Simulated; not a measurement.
Ti2O:

```
Ti O
1.0
     2.91940    0.00000    0.00000
    -1.45970    2.52827    0.00000
     0.00000    0.00000    4.71300
Ti O
2 1
Direct
  0.33333 0.66667 0.72126
  0.66667 0.33333 0.27874
  0.00000 0.00000 0.00000
```

Program: an electronic-structure code. Alike in all runs: task single point; level HSE06 form with a typed share of exact exchange; potentials or basis built-in PAW; no spin polarisation; cell as given; k mesh 5 × 5 × 3; cutoff (eV) 420; smearing fermi-dirac 0.05 eV; the mesh is coarse, so values aren't converged.

Question: Order these runs on this cell by their pressure, lowest first.
A. share of exact exchange 0.5
B. share of exact exchange 0.2
C. share of exact exchange 0.05
D. share of exact exchange 0.3
E. share of exact exchange 0.4

Answer: A (0.6 GPa), E (2.7 GPa), D (4.9 GPa), B (7.2 GPa), C (10.8 GPa).

Caveats: all runs use coarse meshes; the PAW data sets come from PBE, with cores solved anew for the run's functional, which leaves a small shift of forces and pressure; the thresholds are loose for stress.

Timing: 5 timed runs behind this (inputs of 3 atoms) took 8.7 to 13 s of wall time each (median 11 s), on 2 threads of Arm Neoverse V1 or Intel Xeon Platinum 8559C (Emerald Rapids). The hosts were shared, so the times are rough. The program was a development build.
